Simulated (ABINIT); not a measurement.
Crystal: BaO.

```
CELL_PARAMETERS angstrom
0.00000 2.75000 2.75000
2.75000 0.00000 2.75000
2.75000 2.75000 0.00000
ATOMIC_POSITIONS crystal
Ba 0.00000 0.00000 0.00000
O 0.50000 0.50000 0.50000
```

Base run:

| Quantity | Value |
| --- | --- |
| Program | ABINIT 10.8.3 (patched build) |
| Functional | PBE |
| Potentials or basis | PseudoDojo NC SR PBE v0.4.1 standard |
| Cutoff | 952 eV |
| k mesh | 6 × 6 × 6 |
| Occupations | fixed |
| Spin | no spin polarisation |

Its results: band gap on the k mesh 1.94 eV, direct.

Problem. The run is repeated on the same cell with these changes: functional from PBE to HSE06. What comes out?

Solution. Band gap on the k mesh 3.14 eV, direct.

HSE06 gives the wider gap, since exact exchange removes part of the self-interaction.

Caveats: this release of the barium file is off; spin-orbit coupling is left out, which moves the levels of the heavy elements; exact exchange is summed on a coarse mesh, which widens gaps by tenths of an eV (some runs); Libxc's HSE differs a little from that of other programs (some runs).

A k mesh can miss the band edges.

Wall time of the runs with 2 atoms in the input: PBE single point, 4.4 s on 8 MPI ranks of Arm Neoverse V1; HSE06 single point, 12 min on 4 MPI ranks of Arm Neoverse V2. Launch command of the longer: `mpirun --bind-to none -np 4 abinit run.abi > log 2>&1`. This isn't a like-for-like benchmark. The hosts were shared, so the times are rough.
